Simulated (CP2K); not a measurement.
Crystal: BaC2.

```
Ba C
1.0
     4.78754    0.00000    0.00000
     0.73076    4.73144    0.00000
    -2.75915   -2.36572    3.11625
Ba C
1 2
Direct
  0.00000 0.00000 0.00000
  0.41299 0.41299 0.00000
  0.58701 0.58701 0.00000
```

The cell comes from a database or a generator and needn't be the stable form of this composition.

Base run:

```yaml
Program: CP2K 2026.2
Functional: PBEsol
Potentials_or_basis: POTENTIAL_UZH Ba GTH-PBE-q10, C GTH-PBE-q4; TZVP-MOLOPT-PBE-GTH basis
Density_cutoff: 6123 eV
k_mesh: 9 × 9 × 9
Occupations: fermi-dirac, width 0.05 eV
Spin: no spin polarisation
```

Its results: band gap on the k mesh 1.52 eV, indirect (least direct gap 2.27 eV).

**Question.** The run is repeated on the same cell with these changes: functional from PBEsol to TB-mBJ; density cutoff from 6123 eV to 9184 eV; cutoff of the grids from 450 Ry to 675 Ry. What comes out?

**Answer.** Band gap on the k mesh 2.16 eV, indirect (least direct gap 2.58 eV).

Caveats: spin-orbit coupling is left out, which moves the levels of the heavy elements; the basis of atomic orbitals isn't converged, which shifts pressures, moduli and gaps; this is a model potential without an energy functional, so only levels have meaning (some runs).

A k mesh can miss the band edges.

Wall time of the runs with 3 atoms in the input: PBEsol band structure, 73 s; TB-mBJ band structure, 3.7 min. They ran on one thread of AMD EPYC 9R45 (Zen 5). Launch command: `OMP_NUM_THREADS=1 cp2k.psmp -i bac2_bands.inp -o bac2_bands.out`. This isn't a like-for-like benchmark. The hosts were shared with other jobs, which can slow a run.
